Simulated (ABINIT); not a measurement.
Wanted: the native input for an ABINIT 10.8.3 (patched build) run.

```
Task                : equation of state
Functional          : r2SCAN
Potentials or basis : JTH PAW PBE v2.0
Cutoff              : 762 eV
k mesh              : 7 × 7 × 7
Occupations         : fermi-dirac, width 0.05 eV
Spin                : no spin polarisation
Fine-grid cutoff    : 1360.57 eV
```

Crystal: HfPbO3.

```
Pb Hf O
1.0
     4.15548    0.00000    0.00000
     0.00000    4.15548    0.00000
     0.00000    0.00000    4.15548
Pb Hf O
1 1 3
Cartesian
  0.0000 0.0000 0.0000
  2.0777 2.0777 2.0777
  2.0777 2.0777 0.0000
  2.0777 0.0000 2.0777
  0.0000 2.0777 2.0777
```

The cell comes from a database or a generator and needn't be the stable form of this composition.

These files were run (other wordings do the same):

run.abi

```
ndtset 7
scalecart1 3*0.9795861087
scalecart2 3*0.9864848297
scalecart3 3*0.9932883884
scalecart4 3*1.0000000000
scalecart5 3*1.0066227096
scalecart6 3*1.0131594038
scalecart7 3*1.0196128224

pp_dirpath "./"
pseudos "Pb.GGA_PBE-JTH.xml, Hf.GGA_PBE-JTH.xml, O.GGA_PBE-JTH.xml"

acell 3*1.0
rprim
     7.8527210061     0.0000000000     0.0000000000
     0.0000000000     7.8527210061     0.0000000000
     0.0000000000     0.0000000000     7.8527210061
ntypat 3
znucl 82 72 8
natom 5
typat 1 2 3 3 3
xred
     0.0000000000     0.0000000000     0.0000000000
     0.5000000000     0.5000000000     0.5000000000
     0.5000000000     0.5000000000     0.0000000000
     0.5000000000     0.0000000000     0.5000000000
     0.0000000000     0.5000000000     0.5000000000

ecut 28.0
pawecutdg 50.0

kptopt 1
ngkpt 7 7 7
nshiftk 1
shiftk 0.0 0.0 0.0

ixc -497498
usekden 1
pawxcdev 0

nband 27
occopt 3
tsmear 0.00183747

nstep 100
tolvrs 1.0e-7

iomode 3
prtwf 0
prtden 0
prteig 0
prtebands 0
```

Potentials or basis: JTH PAW PBE v2.0.

Command:

```console
$ mpirun --bind-to none -np 4 abinit run.abi > log 2>&1
```

Results of the run:

| Quantity | Value |
| --- | --- |
| Equilibrium volume | 14.01 Å³/atom |
| Bulk modulus | 179 GPa |
| Pressure derivative of the bulk modulus | 4.0 (rough: it moves with the points fitted) |

Caveat: pressures at fixed basis lie under the slope of the energies; the PAW data sets were made with another functional, which shifts forces and pressure a little.

Wall time 15 min on 4 MPI ranks on Arm Neoverse V1, on a shared host, peak memory 0.88 GiB a rank.
